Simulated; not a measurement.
## Random displacements in AlGaAs$_{2}$

Theory: DFT PBEsol, scalar-relativistic, plane waves, PAW. Cutoff 420 eV, Γ-centred 12×12×12 k-points, Gaussian smearing of 0.05 eV. No spin polarisation. Energies are free energies at this smearing, counted from the undisturbed cell; pressure is positive in compression.

Zero of the scan (as given, not relaxed at this level, and it needn't be the usual structure):

```
Al Ga As
1.0
     2.00566    1.15797    6.54588
    -2.00566    1.15797    6.54588
     0.00000   -2.31594    6.54588
Al Ga As
1 1 2
Direct
  0.99976 0.99976 0.99976
  0.50013 0.50013 0.50013
  0.12484 0.12484 0.12484
  0.62527 0.62527 0.62527
```

The atoms are displaced (Å, in the unstrained cell):

```tsv
atom	ux	uy	uz
Al1	0.032	-0.029	-0.005
Ga2	-0.009	0.050	0.002
As3	-0.024	-0.055	0.019
As4	0.001	0.033	-0.016
```

The cell is not strained.

Q: What are the energy change, the stress and the forces?

A: ΔE = 17.2 meV/atom; stress (xx, yy, zz, yz, xz, xy; compression positive) (0.44, -0.08, -0.01, -0.12, -0.33, 0.49) GPa; gap on the mesh 0.65 eV.
| atom | Fx (eV/Å) | Fy | Fz |
| --- | --- | --- | --- |
| Al1 | -0.26 | 0.54 | 0.13 |
| Ga2 | -0.16 | -0.78 | 0.03 |
| As3 | 0.19 | 0.81 | -0.28 |
| As4 | 0.22 | -0.58 | 0.12 |

Cost: 1 run of about 2.7 core-minutes, on Arm Neoverse V2 (shared hosts).